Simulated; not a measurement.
## TiRh: the effect of functional

Crystal: TiRh.

```xyz
2
Lattice="3.0273 0.0000 0.0000 0.0000 3.0273 0.0000 0.0000 0.0000 3.3941" Properties=species:S:1:pos:R:3 pbc="T T T"
Rh    0.0000    0.0000    0.0000
Ti    1.5137    1.5137    1.6970
```

The cell isn't the ideal one: volume scaled by 1.04.

Alike in all runs:

| Property | Result |
| --- | --- |
| Program | unnamed code |
| Task | single point |
| Potentials or basis | built-in PAW |
| k mesh | 9 × 9 × 8 |
| Occupations | fermi-dirac, width 0.05 eV |
| Spin | no spin polarisation |

```tsv
functional	cutoff	pressure (GPa)
LDA	420 eV (not typed: the program's choice for these potentials)	-18.0
PBEsol	420 eV (not typed: the program's choice for these potentials)	?
r2SCAN	500 eV (not typed: the program's choice for these potentials)	-9.9
```

Task: What does the run with functional PBEsol give?

Result: Pressure -13.1 GPa.

Caveats: the PAW data sets come from PBE, with cores solved anew for the run's functional, which leaves a small shift of forces and pressure.

Wall time of the runs with 2 atoms in the input: LDA single point, 5.6 s; PBEsol single point, 7.3 s; r2SCAN single point, 9.7 s. They ran on 2 threads of Intel Xeon at 2.5 GHz (Skylake/Cascade Lake). The times give a sense of scale, and aren't a controlled comparison. The hosts were shared, and the program was a development build.
